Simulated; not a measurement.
**TiS2: the effect of exact exchange**

Crystal: TiS2.

```
Ti S
1.0
     3.41200    0.00000    0.00000
    -1.70600    2.95488    0.00000
     0.00000    0.00000    5.69500
Ti S
1 2
Direct
  0.00000 0.00000 0.00000
  0.66667 0.33333 0.75000
  0.33333 0.66667 0.25000
```

Alike in all runs:

```yaml
Program: an electronic-structure code
Task: single point
Functional: HSE06 form with a typed share of exact exchange
Potentials_or_basis: built-in PAW
Cutoff: "420 eV (not typed: the program's choice for these potentials)"
k_mesh: 5 × 5 × 3
Occupations: fermi-dirac, width 0.05 eV
Spin: no spin polarisation
```

| exact exchange | gap on the mesh (eV) | pressure (GPa) | largest force (eV/Å) |
| --- | --- | --- | --- |
| 0.05 | none | 0.3 | 0.22 |
| 0.1 | 0.18 | 0.0 | 0.32 |
| 0.15 | 0.33 | -0.3 | 0.40 |
| 0.2 | ? | ? | ? |
| 0.25 | 0.67 | -1.0 | 0.53 |
| 0.3 | 0.85 | -1.3 | 0.59 |
| 0.4 | 1.23 | -2.0 | 0.70 |
| 0.5 | 1.64 | -2.6 | 0.81 |

Task: What does the run with exact exchange 0.2 give?

Result: gap on the mesh 0.50 eV; pressure -0.7 GPa; largest force 0.47 eV/Å.

Worked out: A straight line through the other rows of the pressure, of slope -6.53 GPa per unit of exact exchange, gives -0.7 GPa, against the run's -0.7. A parabola through the other rows of the largest force, of slope 1.41 eV/Å per unit of exact exchange there, gives 0.46 eV/Å, against the run's 0.47.

Caveats: all runs use coarse meshes; the PAW data sets come from PBE, with cores solved anew for the run's functional, which leaves a small shift of forces and pressure; the thresholds are loose for stress; odd divisions of the mesh miss points on the zone boundary, where band edges often lie, so the gap on the mesh can be too wide (some runs).

A k mesh can miss the band edges.

A gap of «none» marks a metal or a gap under the smearing width.

Time and hardware: 8 timed runs behind this (inputs of 3 atoms) took 22 to 30 s of wall time each (median 25 s), on 2 threads of Intel Xeon Platinum 8259CL (Skylake/Cascade Lake). Launch command: `dft run input.yaml --threads 2 --pin off --max-ram 5632MiB --backend cpu --events-out ev --progress --plain --runs-dir out`. The hosts were shared with other jobs. The program was a development build.
